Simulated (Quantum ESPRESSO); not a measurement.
The system is SrFeO3.

```xyz
5
Lattice="3.8288 0.0000 0.0000 0.0000 3.8288 0.0000 0.0000 0.0000 3.8288" Properties=species:S:1:pos:R:3 pbc="T T T"
Sr    0.0000    0.0000    0.0000
Fe    1.9144    1.9144    1.9144
O     1.9144    1.9144    0.0000
O     1.9144    0.0000    1.9144
O     0.0000    1.9144    1.9144
```

The cell is a database's computed one.

Base run:

| Quantity | Value |
| --- | --- |
| Program | Quantum ESPRESSO 7.5 |
| Functional | PBEsol |
| Potentials or basis | GBRV 1.5 PBEsol |
| Cutoff | 762 eV |
| Density cutoff | 6095 eV |
| k mesh | 5 × 5 × 5 |
| Occupations | fermi-dirac, width 0.05 eV |
| Spin | collinear spin, ferromagnetic start |
| Starting moments | [0.0, 3.0, 0.0, 0.0, 0.0] μB |
| Hubbard terms | Fe d U = 8 eV |

Its results: band gap on the k mesh none (metal or under the smearing width); pressure 7.5 GPa; net moment 4.17 μB per cell; site moments Sr +0.00; Fe +3.73; O +0.02 μB.

Problem. The run is repeated on the same cell with these changes: hubbard terms from Fe d U = 8 eV to none. What comes out?

Solution. Band gap on the k mesh none (metal or under the smearing width); pressure -6.5 GPa; net moment 3.15 μB per cell; site moments Sr +0.01; Fe +2.50; O +0.12 μB.

Caveats: a cell with one magnetic atom can't hold antiferromagnetic order, which such compounds often take; semilocal functionals often make such compounds metallic where correlation or magnetic order opens a gap, which also shifts bond lengths (some runs).

Wall times with 5 atoms in the input: PBEsol single point, 80 s; PBEsol+U single point, 1.7 min. They ran on 2 MPI ranks of AMD EPYC (Zen 3). This isn't a like-for-like benchmark. The hosts were shared with other jobs, which can slow a run.
